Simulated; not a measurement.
Starting structure, 1 I2 a cell, upright, over a hollow Ge-Ge site (Ge, Fd-3m (No. 227), (1 1 1) face):

```yaml
crystal:
  lattice:
    - [8.14738, 0.00000, 0.00000]
    - [-4.07369, 7.05584, 0.00000]
    - [0.00000, 0.00000, 24.92169]
  atoms:
    - { symbol: Ge, position: [0.66667, 0.33333, 0.32101] }
    - { symbol: Ge, position: [0.66667, 0.83333, 0.32101] }
    - { symbol: Ge, position: [0.16667, 0.33333, 0.32101] }
    - { symbol: Ge, position: [0.16667, 0.83333, 0.32101] }
    - { symbol: Ge, position: [0.50000, 0.50000, 0.35437] }
    - { symbol: Ge, position: [0.50000, 0.00000, 0.35437] }
    - { symbol: Ge, position: [0.00000, 0.50000, 0.35437] }
    - { symbol: Ge, position: [0.00000, 0.00000, 0.35437] }
    - { symbol: Ge, position: [0.00000, 0.50000, 0.45962] }
    - { symbol: Ge, position: [0.00000, 0.00000, 0.45962] }
    - { symbol: Ge, position: [0.50000, 0.50000, 0.45962] }
    - { symbol: Ge, position: [0.50000, 0.00000, 0.45962] }
    - { symbol: Ge, position: [0.83333, 0.66667, 0.49048] }
    - { symbol: Ge, position: [0.83333, 0.16667, 0.49048] }
    - { symbol: Ge, position: [0.33333, 0.66667, 0.49048] }
    - { symbol: Ge, position: [0.33333, 0.16667, 0.49048] }
    - { symbol: I, position: [0.66667, 0.33333, 0.58919] }
    - { symbol: I, position: [0.66667, 0.33333, 0.70009] }
```

Level of theory: DFT PBE, scalar-relativistic, plane waves, PAW. Cutoff 420 eV; k points 3×3×1 on the computed 18-atom cell (Γ-centred); Gaussian smearing, width 0.10 eV; no spin polarisation. The cell repeats along c with a dipole correction in the vacuum.

Atoms 1, 2, 3, 4, 5, 6, 7, 8 (counted from 1) are held. The cell is fixed. Force threshold 0.04 eV/Å.

```json
{"step": "1", "E − E_final (eV)": "0.074", "largest force (eV/Å)": "0.441"}
{"step": "2", "E − E_final (eV)": "0.014", "largest force (eV/Å)": "0.134"}
{"step": "3", "E − E_final (eV)": "0.008", "largest force (eV/Å)": "0.073"}
{"step": "4", "E − E_final (eV)": "0.002", "largest force (eV/Å)": "0.081"}
{"step": "5", "E − E_final (eV)": "0.001", "largest force (eV/Å)": "0.060"}
{"step": "6", "E − E_final (eV)": "0.000", "largest force (eV/Å)": "0.040"}
{"step": "7", "E − E_final (eV)": "0.000", "largest force (eV/Å)": "0.039"}
```

Task: What is the final structure?

Result:
```
Ge I
1.0
     8.14738    0.00000    0.00000
    -4.07369    7.05584    0.00000
     0.00000    0.00000   24.92169
Ge I
16 2
Cartesian
  4.0737 2.3519 8.0000
  2.0368 5.8799 8.0000
  0.0000 2.3519 8.0000
  -2.0368 5.8799 8.0000
  2.0368 3.5279 8.8315
  4.0737 0.0000 8.8315
  -2.0368 3.5279 8.8315
  0.0000 0.0000 8.8315
  -1.9834 3.5587 11.4094
  0.0000 0.0000 11.5507
  1.9834 3.5587 11.4094
  4.0737 -0.0617 11.4094
  4.0737 4.6367 12.1756
  6.0523 1.2096 12.1756
  0.0000 4.7039 12.3579
  2.0951 1.2096 12.1756
  4.0737 2.3519 14.7007
  4.0737 2.3519 17.5679
```

The end is the local minimum or symmetric point that this start leads to. The slab is only 4.2 Å thick, so the energy isn't converged with thickness.

Cost: 1 run of about 12 core-minutes, on Intel Xeon Platinum 8259CL (Skylake/Cascade Lake) (shared hosts).